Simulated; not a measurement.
# NbRh (P4/mmm): reference runs

Reference runs on NbRh: the cell as given and a disturbed copy.

All numbers are computed with an electronic-structure code; they aren't measurements. Logs are shortened: lines on timing, memory, paths and dates and some standing lists are left out, and cuts for length are marked.

## 1. Starting point

Symmetry: P4/mmm, No. 123, tetragonal system. The conventional cell has a = 2.842 Å, b = 2.842 Å, c = 3.809 Å, α = 90.00°, β = 90.00°, γ = 90.00°. Rh (site symmetry 4/mmm) has 8 Nb at 2.77 Å and 4 Rh at 2.84 Å as nearest neighbours. Nb (site symmetry 4/mmm) has 8 Rh at 2.77 Å and 4 Nb at 2.84 Å as nearest neighbours.

## 2. Single point, PBE

The input, input.yaml:

```yaml
crystal:
  lattice:
    - [2.842, 0.0, 0.0]
    - [0.0, 2.842, 0.0]
    - [0.0, 0.0, 3.809]
  atoms:
    - { symbol: Rh, position: [0.5, 0.5, 0.5] }
    - { symbol: Nb, position: [0.0, 0.0, 0.0] }
hamiltonian:
  xc: pbe
  pseudopotentials: { kind: paw }
kpoints:
  mp_grid: { grid: [9, 9, 7] }
scf:
  occupations: { method: fermi_dirac, width: 0.05 }
output:
  forces: true
  stress: true
  eigenvalues: true
```

Potentials or basis: built-in PAW.

Started as:

```sh
$ dft run input.yaml --threads 2 --pin off --max-ram 5120MiB --backend cpu --events-out ev --progress --plain --runs-dir out
```

Output:

```text
Warning: RAYON_NUM_THREADS=2 ignored (pool sized by the plan → 2); use --threads N
Engine: dft, x86_64-unknown-linux-gnu
Pseudopotentials: kind: paw
Pseudopotential: Rh, paw, valence charge 17, recommended cutoff 420 eV (normal), Rh.paw
Pseudopotential: Nb, paw, valence charge 13, recommended cutoff 420 eV (normal), Nb.paw
Functional definition: PBE
  parameter kappa = 0.804
  parameter beta = 0.06672455060314922
  exchange = pbe_x(kappa = kappa, mu = beta*pi^2/3)
  correlation = pbe_c(beta = beta)
Crystal: 2 atoms, lattice volume = 30.765 Å³
Basis set: ecut = 420 eV, 617 PW (Γ), exchange–correlation on 40×40×54 points (8 copies of the dense FFT grid, shifted against one another)
Bands: 19, of which v1, the nominal top of the filled ones, is band 15 counted from 1 (14 counted from 0)
Symmetry: 16 space group operations
Space group: P4/mmm (ITA 123), of the structure as read, at distance tolerance 3.1e-5 Å
k-points: 60 of 567
Non-local potential: Rh, projectors of the file, l = 0: 3, l = 1: 2, l = 2: 2, l = 3: 1
Non-local potential: Nb, projectors of the file, l = 0: 3, l = 1: 2, l = 2: 2, l = 3: 1
PAW form: soft (Blöchl's): semilocal exchange-correlation on the pseudo side does not see the compensation charge
PAW one-centre angular grid: Rh, 590 points (default); XC on 64 Gauss nodes
PAW one-centre angular grid: Nb, 590 points (default); XC on 64 Gauss nodes
Initial density: superposition of atomic densities (neutral atoms: chi_scale 0, normalization atom), corrected by the library's trained network
Initial wavefunctions: pseudopotential atomic-orbital guess
Functional: x = pbe(κ = 0.804, μ = 0.2195149727645171), c = pbe(β = 0.06672455060314922)
SCF iter   1: F=—  HF=-10956.007706 eV  |F-HF|=—  |Δ(HF+E_count)|=         —  Δρ=9.83e-3  dr2=4.56e-2  ethr=1.77e-3  ⟨swp⟩=4.5  Hψ=4668  notcnv=0
preconditioner: auto → none  [metal: Δε(μ)=0.028 eV  Ē_g=5.303 eV  σ=0.050 eV  W_gap=0.14  n_scr=6 (ndim 8)  ℏωp=25.0 eV  f_vac=0.000  D(μ)=1.51/eV (n_scr^D=14)  sad-step TF]
SCF iter   2: F=—  HF=-10956.006535 eV  |F-HF|=—  |Δ(HF+E_count)|=   1.17e-3  Δρ=6.25e-3  dr2=2.16e-2  ethr=1.52e-4  ⟨swp⟩=1.1  Hψ=1626  notcnv=0
SCF iter   3: F=—  HF=-10956.004489 eV  |F-HF|=—  |Δ(HF+E_count)|=   2.05e-3  Δρ=1.26e-3  dr2=6.38e-4  ethr=7.18e-5  ⟨swp⟩=1.1  Hψ=1140  notcnv=0
SCF iter   4: F=—  HF=-10956.004419 eV  |F-HF|=—  |Δ(HF+E_count)|=   6.99e-5  Δρ=2.60e-4  dr2=1.05e-5  ethr=2.13e-6  ⟨swp⟩=2.0  Hψ=1461  notcnv=0
SCF iter   5: F=—  HF=-10956.004426 eV  |F-HF|=—  |Δ(HF+E_count)|=   7.06e-6  Δρ=6.99e-5  dr2=1.01e-6  ethr=3.49e-8  ⟨swp⟩=2.0  Hψ=1916  notcnv=0
SCF iter   6: F=-10956.004426 eV  HF=-10956.004426 eV  |F-HF|=1.96e-8  |Δ(HF+E_count)|=   8.61e-8  Δρ=1.16e-5  dr2=3.21e-8  ethr=3.33e-10  ⟨swp⟩=4.8  Hψ=4663  notcnv=0
SCF 1 converged in 6 iterations: F = -10956.004426 eV  dr2 = 3.21e-8
SCF converged after 6 iterations
Free energy (F): -10956.004426 eV
Harris-Foulkes:  -10956.004426 eV  (|F-HF|=1.96e-8)
Internal energy: -10955.992181 eV  (E = F + TS)
E sigma→0 (E₀):  -10955.998304 eV
Entropy (-TS):   -0.012246 eV (-6.123 meV/atom)
Fermi energy:    20.664843 eV
--- Per-component energies (eV) ---
  E_band       = -148.555787
  E_kinetic    = 970.816759
  E_local      = -2367.944514  (includes V_loc(G=0)·N_el)
  E_nonlocal   = 473.352645
  E_hartree    = 823.752797
  E_xc         = -398.994116
  E_vxc        = -493.596920  (∫ρ·V_xc dr)
  E_paw        = -6660.170885  (= ΣΔE_a)
  E_vpaw       = -378.697220  (= ΣTr[D̂ρ^β])
  E_aug_tail   = 0.000870  (compensation charges beyond the density's cutoff)
  E_ewald      = -3796.805736
  E_smearing   = -0.012246  (= −TS)
  E_closure    = -0.000000  (closes the sum)
  Σ components = -10956.004426   (vs F -10956.004426, Δ=0.00e0)
--- Forces (eV/Å), atoms counted from 1 ---
  atom   1  Rh     0.00000000    -0.00000000     0.00000000
  atom   2  Nb    -0.00000000    -0.00000000     0.00000000
  max |Σ_I F_I| component: 7.87e-29 eV/Å
--- Stress (GPa, compression-positive) ---
        6.030209       0.000000       0.000000
        0.000000       6.030209       0.000000
        0.000000       0.000000       9.704562
  P = ⅓ Tr σ = 7.2550 GPa (72.550 kbar)
--- Band table (eV; the first three rows and the last of 60) ---
  k-point 0: bands = ["-57.7989", "-34.1663", "-25.7548", "-25.5646", "-25.5646", "-10.2473", "-9.7188", "-9.7188", "13.5982", "15.1698", "15.6529", "18.4061", "18.4061", "19.7354", "19.9653", "21.8789", "24.8351", "24.8351", "25.0779"]
  k-point 1: bands = ["-57.7988", "-34.1672", "-25.7525", "-25.5644", "-25.5644", "-10.2666", "-9.7202", "-9.7202", "13.8978", "15.3472", "15.7732", "18.5142", "18.5142", "19.4927", "19.9954", "21.5551", "24.3671", "24.3671", "24.4442"]
  k-point 2: bands = ["-57.7987", "-34.1692", "-25.7472", "-25.5638", "-25.5638", "-10.3096", "-9.7233", "-9.7233", "14.7156", "15.7995", "16.1040", "18.7974", "18.7974", "18.9025", "20.0656", "20.6078", "23.0739", "23.4289", "23.4289"]
  k-point 59: bands = ["-57.7625", "-33.9451", "-25.7602", "-25.7596", "-25.7115", "-10.5573", "-10.5565", "-10.1100", "16.5469", "16.9615", "17.2907", "17.4093", "18.8470", "18.9442", "19.6669", "21.2648", "23.4735", "26.1064", "29.1954"]
```

It took 2.2 s on 2 threads of Intel Xeon at 2.70GHz, shared host; peak memory 0.34 GiB.

Results:

| Property | Result |
| --- | --- |
| Free energy | -10956.0044 eV |
| Pressure | 7.3 GPa |
| Band gap on the k mesh | none (metal or under the smearing width) |

Levels at points of the mesh, in eV from the Fermi level:
| k point | band 11 | band 12 | band 13 | band 14 | band 15 | band 16 | band 17 | band 18 | band 19 |
| --- | --- | --- | --- | --- | --- | --- | --- | --- | --- |
| (0.00, 0.00, 0.00) | -5.01 | -2.26 | -2.26 | -0.93 | -0.70 | 1.21 | 4.17 | 4.17 | 4.41 |

## 3. Single point, PBE (atoms moved at random, drawn with an rms of 0.05 Å)

Edit input.yaml of step 2 so:

```diff
@@ -6,4 +6,4 @@
   atoms:
-    - { symbol: Rh, position: [0.5, 0.5, 0.5] }
-    - { symbol: Nb, position: [0.0, 0.0, 0.0] }
+    - { symbol: Rh, position: [0.497965, 0.493999, 0.500078] }
+    - { symbol: Nb, position: [-0.001139, 0.014327, -0.017268] }
 hamiltonian:
```

Potentials or basis: built-in PAW.

Started as:

```sh
$ dft run input.yaml --threads 2 --pin off --max-ram 5120MiB --backend cpu --events-out ev --progress --plain --runs-dir out
```

Output:

```text
Warning: RAYON_NUM_THREADS=2 ignored (pool sized by the plan → 2); use --threads N
[... 9 set-up lines as earlier in the session ...]
Crystal: 2 atoms, lattice volume = 30.765 Å³
Basis set: ecut = 420 eV, 617 PW (Γ), exchange–correlation on 40×40×54 points (8 copies of the dense FFT grid, shifted against one another)
Bands: 19, of which v1, the nominal top of the filled ones, is band 15 counted from 1 (14 counted from 0)
Symmetry: 1 space group operations
Space group: P1 (ITA 1), of the structure as read, at distance tolerance 3.1e-5 Å
k-points: 284 of 567 (time reversal used)
[... 8 set-up lines as earlier in the session ...]
[... 9 lines left out ...]
SCF converged after 7 iterations
Free energy (F): -10955.977587 eV
Harris-Foulkes:  -10955.977587 eV  (|F-HF|=5.20e-10)
Internal energy: -10955.965820 eV  (E = F + TS)
E sigma→0 (E₀):  -10955.971703 eV
Entropy (-TS):   -0.011767 eV (-5.883 meV/atom)
Fermi energy:    20.674575 eV
--- Per-component energies (eV) ---
  E_band       = -148.652619
  E_kinetic    = 971.008595
  E_local      = -2372.375390  (includes V_loc(G=0)·N_el)
  E_nonlocal   = 473.412494
  E_hartree    = 825.849715
  E_xc         = -399.038825
  E_vxc        = -493.657452  (∫ρ·V_xc dr)
  E_paw        = -6660.202544  (= ΣΔE_a)
  E_vpaw       = -378.742973  (= ΣTr[D̂ρ^β])
  E_aug_tail   = 0.000874  (compensation charges beyond the density's cutoff)
  E_ewald      = -3794.620738
  E_smearing   = -0.011767  (= −TS)
  E_closure    = -0.000000  (closes the sum)
  Σ components = -10955.977587   (vs F -10955.977587, Δ=0.00e0)
--- Forces (eV/Å), atoms counted from 1 ---
  atom   1  Rh     0.01211840     0.27013886    -0.58485214
  atom   2  Nb    -0.01211852    -0.27014183     0.58485100
  max |Σ_I F_I| component: 2.96e-6 eV/Å
--- Stress (GPa, compression-positive) ---
        6.759259       0.002512      -0.024891
        0.002512       6.642058      -0.557384
       -0.024891      -0.557384      10.242763
  P = ⅓ Tr σ = 7.8814 GPa (78.814 kbar)
--- Band table (eV; the first three rows and the last of 284) ---
  k-point 0: bands = ["-57.8037", "-34.1618", "-25.7598", "-25.5708", "-25.5707", "-10.2438", "-9.7160", "-9.7157", "13.6031", "15.1658", "15.6381", "18.3933", "18.4111", "19.7348", "19.9513", "21.8445", "24.8033", "24.8361", "25.0782"]
  k-point 1: bands = ["-57.8036", "-34.1627", "-25.7574", "-25.5706", "-25.5704", "-10.2631", "-9.7174", "-9.7171", "13.9026", "15.3418", "15.7550", "18.5009", "18.5154", "19.4975", "19.9801", "21.5196", "24.3566", "24.3709", "24.5027"]
  k-point 2: bands = ["-57.8034", "-34.1646", "-25.7521", "-25.5700", "-25.5698", "-10.3061", "-9.7205", "-9.7200", "14.7195", "15.7910", "16.0756", "18.7120", "18.7825", "18.9998", "20.0466", "20.5731", "23.1266", "23.4385", "23.4538"]
  k-point 283: bands = ["-57.7831", "-34.0403", "-25.7828", "-25.7314", "-25.5774", "-10.6690", "-10.1600", "-9.7483", "16.4361", "16.8052", "17.3019", "17.8533", "18.4152", "19.0853", "20.1881", "20.3745", "22.2632", "23.6826", "24.0767"]
```

Run time: 8.8 s. Hardware: 2 threads of Intel Xeon at 2.70GHz, shared host; peak memory 0.48 GiB.

What came out:

```yaml
Free_energy: -10955.9776 eV
Pressure: 7.9 GPa
Largest_force: 0.644 eV/Å
Band_gap_on_the_k_mesh: none (metal or under the smearing width)
```

Forces in eV/Å, atoms in the order of the input:
```
Rh   0.012  0.270 -0.585
Nb  -0.012 -0.270  0.585
```
